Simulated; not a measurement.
The system is MgAu.

```xyz
2
Lattice="3.2590 0.0000 0.0000 0.0000 3.2590 0.0000 0.0000 0.0000 3.2590" Properties=species:S:1:pos:R:3 pbc="T T T"
Au    0.0000    0.0000    0.0000
Mg    1.6295    1.6295    1.6295
```

| Quantity | Value |
| --- | --- |
| Program | unnamed code |
| Task | relaxation of cell and atoms |
| Functional | PBE |
| Potentials or basis | built-in PAW |
| Cutoff | 420 eV (not typed: the program's choice for these potentials) |
| k mesh | 8 × 8 × 8 |
| Occupations | methfessel-paxton, width 0.2 eV |
| Spin | no spin polarisation |

At the start: volume 17.31 Å³/atom.

**Question.** How do energy, volume and symmetry change on relaxing?

**Answer.** It ends after 5 steps and the volume is 18.13 Å³/atom (+4.8 %); space group Pm-3m (No. 221, to 0.05 Å).

The path:
```csv
step,energy change (eV),largest force (eV/Å),volume (Å³)
1,0.0000,0.0000,34.61
2,-0.0130,0.0000,37.32
3,-0.0203,0.0000,36.37
4,-0.0203,0.0000,36.27
5,-0.0207,0.0000,36.27
```

Final structure:
```
CELL_PARAMETERS angstrom
3.31009 0.00000 0.00000
0.00000 3.31009 0.00000
0.00000 0.00000 3.31009
ATOMIC_POSITIONS crystal
Au 0.00000 0.00000 0.00000
Mg 0.50000 0.50000 0.50000
```

Caveat: the plane-wave basis is chosen anew once the cell has moved, so the energies of steps on either side of that aren't comparable.

The PBE cell relaxation behind this (2 atoms in its input) took 2.2 s of wall time on 2 threads of Intel Xeon 6975P-C (Granite Rapids), with a peak memory of 0.33 GiB. Command: `dft run input.yaml --threads 2 --pin off --max-ram 5632MiB --backend cpu --events-out ev --progress --plain --runs-dir out`. The host was shared, so the time is rough. The program was a development build.
